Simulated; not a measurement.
## CsIO3: pressure against volume

CsIO3, Pm-3m, a = 4.498 Å. The structure is a COD entry; whether it is the stable form wasn't checked. The program: r2SCAN, PAW, 500 eV, Γ-centred 8×8×8 mesh on 5 atoms, Gaussian smearing 0.10 eV; no spin polarisation. Symmetry fixes shape and atoms, so the cell is only scaled; pressure is positive in compression.

| V (Å³/atom) | P (GPa) |
| --- | --- |
| 17.114 | ? |
| 17.660 | 2.07 |
| 18.207 | -0.03 |
| 18.753 | -1.76 |
| 19.299 | -3.17 |

Task: Take V0 = 18.207 Å³/atom, count pressures from its P0 = -0.03 GPa, fit the third-order Birch–Murnaghan form to the other rows, and predict the missing pressure.

Result: With the Eulerian strain f = ½[(V0/V)^(2/3) − 1] and y = (P − P0)/[3f(1 + 2f)^(5/2)], the form is the line y = B0 + 1.5 B0 (B0′ − 4) f. Rows (f, y): 0.01027, 64.8; -0.00975, 62.1; -0.01904, 60.6. Means f = -0.006173, y = 62.500; Σ(Δf)² = 0.0004487, ΣΔfΔy = 0.06370; the slope is their ratio. y = 63.38 + 142.0 f GPa, so B0 = 63.4 GPa and B0′ = 4 + 2 × (142.0)/(3 × 63.38) = 5.49. At V = 17.114, f = 0.02107, y = 66.37 and P = 4.62 GPa. The run gave 4.62 GPa, the same to the digits shown. The form still works here, 33 % of the fitted range beyond its end.

Spin polarisation was left out, and a magnetic state may lie lower.

Symmetry holds off the tilts and polar distortions that many cubic perovskites undergo.

Wall times with 5 atoms in the input, where recorded: r2SCAN single point (4 runs), 19 to 20 s each; r2SCAN cell relaxation, 39 s. They ran on one thread (processor not recorded). The times give a sense of scale, and aren't a controlled comparison. The program was a development build.
